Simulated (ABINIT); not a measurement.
GaP, 4 atoms in the cell. The structure is hexagonal, space group P6_3mc (No. 186). The conventional cell has a = 3.842 Å, b = 3.842 Å, c = 6.333 Å, α = 90.00°, β = 90.00°, γ = 120.00°. Around Ga (site symmetry 3m) lie 4 P at 2.36 to 2.37 Å. P (site symmetry 3m) has 4 Ga at 2.36 to 2.37 Å as nearest neighbours. Measurements of this composition are mostly on another form, of space group No. 216.

* Program: ABINIT 10.8.3 (patched build)
* Task: single point
* Functional: PBE
* Potentials or basis: PseudoDojo NC SR PBE v0.4.1 standard
* Cutoff: 980 eV
* k mesh: 6 × 6 × 3
* Occupations: fermi-dirac, width 0.05 eV
* Spin: no spin polarisation

Potentials or basis: PseudoDojo NC SR PBE v0.4.1 standard.

Run with:

```bash
$ abinit run.abi > log 2>&1
```

Hardware: 1 thread of AMD EPYC 9R45 96-Core Processor (Zen 5), with other jobs on the host.

Problem. How long does it take, and how much memory?

Solution. It took 48 s on 1 thread of AMD EPYC 9R45 96-Core Processor (Zen 5), with other jobs on the host, peak memory 0.11 GiB. Counts: scf iterations 14, k points 14, bands 22, plane waves 5664.
